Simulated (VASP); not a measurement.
## LaIn under changes of volume

One of the cells (31.529 Å³/atom); the others are scaled copies at fixed shape and fractional positions:

```
La In
1.0
     3.98026    0.00000    0.00000
     0.00000    3.98026    0.00000
     0.00000    0.00000    3.98026
La In
1 1
Direct
  0.50000 0.50000 0.50000
  0.00000 0.00000 0.00000
```

The cell comes from a database or a generator and needn't be the stable form of this composition.

* Program: VASP 6.6.1
* Functional: PBE
* Potentials or basis: VASP PAW PBE potentials, release 64 (La, In_d)
* Cutoff: 520 eV
* k mesh: 7 × 7 × 7
* Occupations: fermi-dirac, width 0.05 eV
* Spin: no spin polarisation

```tsv
volume (Å³/atom)	energy over the lowest point (meV/atom)	pressure (GPa)
29.056	22.62	3.8
29.674	10.42	2.5
30.292	2.87	1.3
31.529	0.00	-0.6
32.147	3.93	-1.5
32.765	?	?
```

What does the run at 32.765 Å³/atom give?

Energy over the lowest point 10.98 meV/atom; pressure -2.2 GPa.

Worked out: A Birch-Murnaghan fit of order 3 (a polynomial in V^(-2/3)) to the other rows has its minimum at 31.14 Å³/atom with B0 = V·E''(V) = 48 GPa and B' = 4.0. It gives 10.99 meV/atom at 32.765 Å³/atom, against the run's 10.98, and -dE/dV = -2.2 GPa, against -2.2.

Energies are extrapolated to zero smearing.

Cost: 6 timed runs behind this (PBE equation of state; inputs of 2 atoms) took 14 to 18 s of wall time each (median 15 s), on one MPI rank of AMD EPYC 9R45 (Zen 5). Launch command: `mpirun -np 1 vasp_std > vasp.out`. The hosts were shared, so the times are rough.
